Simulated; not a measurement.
# Ta: stiffness from a series of strains

```yaml
crystal:
  lattice:
    - [0.00000, 2.11000, 2.11000]
    - [2.11000, 0.00000, 2.11000]
    - [2.11000, 2.11000, 0.00000]
  atoms:
    - { symbol: Ta, position: [0.00000, 0.00000, 0.00000] }
```

The cell is COD entry 1534932, as deposited and not checked against the literature; nothing was relaxed.

No spin–orbit coupling, which matters for the heavy atoms here.

Computed with DFT, PBE, all-electron LAPW, scalar-relativistic.

Numerical set-up: a Γ-centred 15×15×15 k mesh, Fermi–Dirac smearing of 0.08 eV, basis error target 0.5 meV/atom, no spin polarisation.

The strain is applied along the Cartesian axes of the cell as listed (the other components stay zero). Fractional coordinates are held (clamped ions).

σ is the change of stress from the unstrained cell, whose pressure is 0.57 GPa (positive in compression); in σ tension is positive, so slopes are stress–strain coefficients at that pressure. In a metal the k mesh adds noise.

Only quantities that a quadratic follows smoothly over the whole series are listed; rougher ones are left out.

| εxx = εyy | σzz (GPa) | σxx (GPa) |
| --- | --- | --- |
| -0.0300 | -16.36 | -10.84 |
| -0.0100 | -4.93 | -3.44 |
| 0.0000 | 0.00 | 0.00 |
| 0.0100 | 4.51 | 3.23 |
| 0.0200 | 8.68 | 6.23 |
| 0.0300 | 12.50 | 9.03 |

Problem. Fit the series and read off the stiffness at zero strain.

Solution. Least-squares fits y = p0 + p1 x + p2 x² to the rows give σzz (GPa): p1 = 480, p2 = -2100; σxx (GPa): p1 = 331, p2 = -1000. So 2 C12 = 480 GPa and C11 + C12 = 331 GPa.

Problem. One run, at εxx = εyy = -0.0200, is withheld. Predict its row.

Solution. The fits give -10.46, -7.03; the run gave -10.38, -7.05.

Cost: 7 timed runs behind this took 18 to 37 s of wall time each (median 33 s), on one thread of Arm Neoverse V1 or Arm Neoverse V2 (where recorded). Launch command of the longest: `dft run input.yaml --threads 1 --pin off --max-ram 3072MiB --backend cpu --events-out ev --progress --plain --runs-dir out`. Some hosts were shared with other jobs. The program was a development build.
